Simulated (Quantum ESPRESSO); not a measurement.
# LiAg (Pm-3m) in Quantum ESPRESSO: reference runs

Reference runs on LiAg: the cell as given and a disturbed copy, and energy against volume gives the equilibrium volume and stiffness.

Program: Quantum ESPRESSO 7.5. These are calculated values, not measurements. Logs are shortened: lines on timing, memory, paths and dates and some standing lists are left out, and cuts for length are marked.

## 1. The crystal as given

Symmetry: Pm-3m, No. 221, cubic system. Conventional cell: a = 3.168 Å, b = 3.168 Å, c = 3.168 Å, α = 90.00°, β = 90.00°, γ = 90.00°. Around Ag (site symmetry m-3m) lie 8 Li at 2.74 Å. Li (site symmetry m-3m) is surrounded by 8 Ag at 2.74 Å.

## 2. Single point, PBE

The input, pw.in:

```
&CONTROL
  calculation = 'scf'
  prefix = 'pwscf'
  outdir = './tmp'
  pseudo_dir = './pseudo'
  tprnfor = .true.
  tstress = .true.
  disk_io = 'nowf'
/
&SYSTEM
  ibrav = 0
  nat = 2
  ntyp = 2
  ecutwfc = 60
  ecutrho = 440
  nbnd = 18
  occupations = 'smearing'
  smearing = 'fd'
  degauss = 0.00367493
/
&ELECTRONS
  conv_thr = 4d-10
  electron_maxstep = 120
  mixing_beta = 0.5
/
ATOMIC_SPECIES
Ag   107.8682 Ag_ONCV_PBE-1.0.oncvpsp.upf
Li     6.9400 li_pbe_v1.4.uspp.F.UPF
CELL_PARAMETERS angstrom
   3.1680000000    0.0000000000    0.0000000000
   0.0000000000    3.1680000000    0.0000000000
   0.0000000000    0.0000000000    3.1680000000
ATOMIC_POSITIONS crystal
Ag     0.5000000000    0.5000000000    0.5000000000
Li     0.0000000000    0.0000000000    0.0000000000
K_POINTS automatic
8 8 8 0 0 0
```

Potentials or basis: SSSP 1.3 efficiency PBE.

Run with:

```sh
$ OMP_NUM_THREADS=1 pw.x -in pw.in > pw.out
```

pw.out:

```text
This program is part of the open-source Quantum ESPRESSO suite
     for quantum simulation of materials; please cite
[... 9 lines left out ...]
     --------------------
     sticks:   dense  smooth     PW     G-vecs:    dense   smooth      PW
     Sum        1245     673    221                33371    13397    2373

     Using Slab Decomposition

     bravais-lattice index     =            0
     lattice parameter (alat)  =       5.9867  a.u.
     unit-cell volume          =     214.5617 (a.u.)^3
     number of atoms/cell      =            2
     number of atomic types    =            2
     number of electrons       =        22.00
     number of Kohn-Sham states=           18
     kinetic-energy cutoff     =      60.0000  Ry
     charge density cutoff     =     440.0000  Ry
     scf convergence threshold =      4.0E-10
     mixing beta               =       0.5000
     number of iterations used =            8  plain     mixing
     Exchange-correlation=  SLA  PW   PBX  PBC
                           (   1   4   3   4   0   0   0)

     celldm(1)=   5.986652  celldm(2)=   0.000000  celldm(3)=   0.000000
     celldm(4)=   0.000000  celldm(5)=   0.000000  celldm(6)=   0.000000

     crystal axes: (cart. coord. in units of alat)
               a(1) = (   1.000000   0.000000   0.000000 )
               a(2) = (   0.000000   1.000000   0.000000 )
               a(3) = (   0.000000   0.000000   1.000000 )

     reciprocal axes: (cart. coord. in units 2 pi/alat)
               b(1) = (  1.000000  0.000000  0.000000 )
               b(2) = (  0.000000  1.000000  0.000000 )
               b(3) = (  0.000000  0.000000  1.000000 )

     PseudoPot. # 1 for Ag read from file:
     Ag_ONCV_PBE-1.0.oncvpsp.upf
     Pseudo is Norm-conserving, Zval = 19.0
     Generated using ONCVPSP code by D. R. Hamann
     Using radial grid of 1398 points,  6 beta functions with:
                l(1) =   0
                l(2) =   0
                l(3) =   1
                l(4) =   1
                l(5) =   2
                l(6) =   2

     PseudoPot. # 2 for Li read from file:
     li_pbe_v1.4.uspp.F.UPF
     Pseudo is Ultrasoft, Zval =  3.0
     Generated by new atomic code, or converted to UPF format
     Using radial grid of  751 points,  5 beta functions with:
                l(1) =   0
                l(2) =   0
                l(3) =   0
                l(4) =   1
                l(5) =   1
     Q(r) pseudized with 10 coefficients,  rinner =    1.150   1.150   1.150

     atomic species   valence    mass     pseudopotential
     Ag               19.00   107.86820     Ag( 1.00)
     Li                3.00     6.94000     Li( 1.00)

     48 Sym. Ops., with inversion, found

   Cartesian axes

     site n.     atom                  positions (alat units)
         1        Ag     tau(   1) = (   0.5000000   0.5000000   0.5000000  )
         2        Li     tau(   2) = (   0.0000000   0.0000000   0.0000000  )

     number of k points=    35  Fermi-Dirac smearing, width (Ry)=  0.0037
                       cart. coord. in units 2pi/alat
        k(    1) = (   0.0000000   0.0000000   0.0000000), wk =   0.0039062
        k(    2) = (   0.0000000   0.0000000   0.1250000), wk =   0.0234375
        k(    3) = (   0.0000000   0.0000000   0.2500000), wk =   0.0234375
        k(    4) = (   0.0000000   0.0000000   0.3750000), wk =   0.0234375
        k(    5) = (   0.0000000   0.0000000  -0.5000000), wk =   0.0117188
        k(    6) = (   0.0000000   0.1250000   0.1250000), wk =   0.0468750
[... 27 lines left out ...]
        k(   34) = (   0.3750000  -0.5000000  -0.5000000), wk =   0.0234375
        k(   35) = (  -0.5000000  -0.5000000  -0.5000000), wk =   0.0039062

     Dense  grid:    33371 G-vectors     FFT dimensions: (  40,  40,  40)

     Smooth grid:    13397 G-vectors     FFT dimensions: (  30,  30,  30)

     Initial potential from superposition of free atoms

     starting charge      21.5490, renormalised to      22.0000
     Starting wfcs are   15 randomized atomic wfcs +    3 random wfcs

     Self-consistent Calculation

     iteration #  1     ecut=    60.00 Ry     beta= 0.50
     Davidson diagonalization with overlap
     ethr =  1.00E-02,  avg # of iterations =  4.8

     Threshold (ethr) on eigenvalues was too large:
     Diagonalizing with lowered threshold

     Davidson diagonalization with overlap
     ethr =  8.44E-04,  avg # of iterations =  1.0

     total energy              =    -301.76380861 Ry
     estimated scf accuracy    <       0.19192076 Ry
[... 64 lines left out ...]
     iteration # 11     ecut=    60.00 Ry     beta= 0.50
     Davidson diagonalization with overlap
     ethr =  2.58E-11,  avg # of iterations =  2.0

     End of self-consistent calculation

          k = 0.0000 0.0000 0.0000 (  1743 PWs)   bands (ev):

   -81.6971 -45.1234 -45.1234 -45.1234 -35.2822   4.4583   5.2123   5.2123
     6.5896   6.5896   6.5896  17.3936  17.3936  17.3936  22.0807  22.0807
    26.4159  31.7590
[... 75 lines left out ...]
   -81.6945 -45.1490 -45.1446 -45.1196 -35.2736   5.2768   5.5367   6.1754
     6.2557   6.7723   9.9059  10.4675  14.4036  17.4952  22.1622  24.9859
    25.0895  25.7852

          k = 0.0000-0.5000-0.5000 (  1652 PWs)   bands (ev):

   -81.6943 -45.1486 -45.1486 -45.1193 -35.2730   5.1727   5.5776   6.1941
     6.1941   7.0524  10.6665  10.6665  12.9297  17.1603  22.2144  24.9032
    24.9032  27.3603

          k = 0.1250 0.1250 0.1250 (  1692 PWs)   bands (ev):
[... 49 lines left out ...]
   -81.6943 -45.1486 -45.1443 -45.1236 -35.2730   5.2826   5.7265   5.9908
     6.0787   6.8084  10.2002  10.8626  14.6325  17.4288  21.6214  22.4126
    23.8496  26.2720

          k = 0.1250-0.5000-0.5000 (  1680 PWs)   bands (ev):

   -81.6941 -45.1483 -45.1483 -45.1233 -35.2724   5.1774   5.7755   6.0060
     6.0060   7.0565  11.0975  11.0975  13.0516  17.1025  21.8805  23.2114
    23.2114  25.2943

          k = 0.2500 0.2500 0.2500 (  1677 PWs)   bands (ev):
[... 25 lines left out ...]
   -81.6939 -45.1478 -45.1435 -45.1331 -35.2714   5.2964   5.6201   5.7024
     6.2505   6.8581  10.9864  11.8438  15.2983  17.2524  19.4441  20.4369
    22.0518  23.6845

          k = 0.2500-0.5000-0.5000 (  1672 PWs)   bands (ev):

   -81.6937 -45.1475 -45.1475 -45.1328 -35.2708   5.1887   5.6285   5.6285
     6.2826   7.0663  12.2041  12.2041  13.4553  16.9606  20.6372  20.6372
    21.2395  22.0375

          k = 0.3750 0.3750 0.3750 (  1685 PWs)   bands (ev):
[... 7 lines left out ...]
   -81.6934 -45.1470 -45.1427 -45.1426 -35.2699   5.2977   5.3284   5.4238
     6.7357   6.9349  12.2079  13.0293  15.7801  17.0123  17.4235  18.9788
    21.0051  21.0284

          k = 0.3750-0.5000-0.5000 (  1680 PWs)   bands (ev):

   -81.6932 -45.1466 -45.1466 -45.1423 -35.2692   5.1999   5.3191   5.3191
     6.8360   7.0761  13.7020  13.7020  14.2167  16.8159  18.2515  18.2515
    19.1807  20.7430

          k =-0.5000-0.5000-0.5000 (  1640 PWs)   bands (ev):

   -81.6930 -45.1463 -45.1463 -45.1463 -35.2685   5.2045   5.2045   5.2045
     7.0802   7.0802  14.9045  14.9045  14.9045  16.7553  16.7553  16.7553
    17.7225  20.5658

     the Fermi energy is    10.4409 ev

!    total energy              =    -301.83557796 Ry
     estimated scf accuracy    <          1.0E-11 Ry
     smearing contrib. (-TS)   =      -0.00020937 Ry
     internal energy E=F+TS    =    -301.83536859 Ry

     The total energy is F=E-TS. E is the sum of the following terms:
     one-electron contribution =    -169.61805500 Ry
     hartree contribution      =      88.91458375 Ry
     xc contribution           =     -30.50436481 Ry
     ewald contribution        =    -190.62753252 Ry

     convergence has been achieved in  11 iterations

     Forces acting on atoms (cartesian axes, Ry/au):

     atom    1 type  1   force =     0.00000000    0.00000000    0.00000000
     atom    2 type  2   force =     0.00000000    0.00000000    0.00000000

     Total force =     0.000000     Total SCF correction =     0.000000

     Computing stress (Cartesian axis) and pressure

          total   stress  (Ry/bohr**3)                   (kbar)     P=        3.05
   0.00002072   0.00000000   0.00000000            3.05        0.00        0.00
   0.00000000   0.00002072   0.00000000            0.00        3.05        0.00
   0.00000000   0.00000000   0.00002072            0.00        0.00        3.05

=------------------------------------------------------------------------------=
   JOB DONE.
=------------------------------------------------------------------------------=
```

Run time: 17 s. Hardware: 1 thread of Arm Neoverse V1, shared host; peak memory 0.09 GiB.

Results:

- Free energy: -4106.6822 eV
- Pressure: 0.3 GPa
- Band gap on the k mesh: none (metal or under the smearing width)

Levels at points of the mesh, in eV from the Fermi level:
| k point | band 7 | band 8 | band 9 | band 10 | band 11 | band 12 | band 13 | band 14 | band 15 | band 16 |
| --- | --- | --- | --- | --- | --- | --- | --- | --- | --- | --- |
| (0.00, 0.00, 0.00) | -5.23 | -5.23 | -3.85 | -3.85 | -3.85 | 6.95 | 6.95 | 6.95 | 11.64 | 11.64 |
| (0.00, 0.00, -0.50) | -5.06 | -4.37 | -4.37 | -3.80 | -1.57 | -1.24 | 11.47 | 11.47 | 11.62 | 12.04 |
| (0.00, -0.50, -0.50) | -4.86 | -4.25 | -4.25 | -3.39 | 0.23 | 0.23 | 2.49 | 6.72 | 11.77 | 14.46 |
| (-0.50, -0.50, -0.50) | -5.24 | -5.24 | -3.36 | -3.36 | 4.46 | 4.46 | 4.46 | 6.31 | 6.31 | 6.31 |

(Continued in part 2 of 2.)
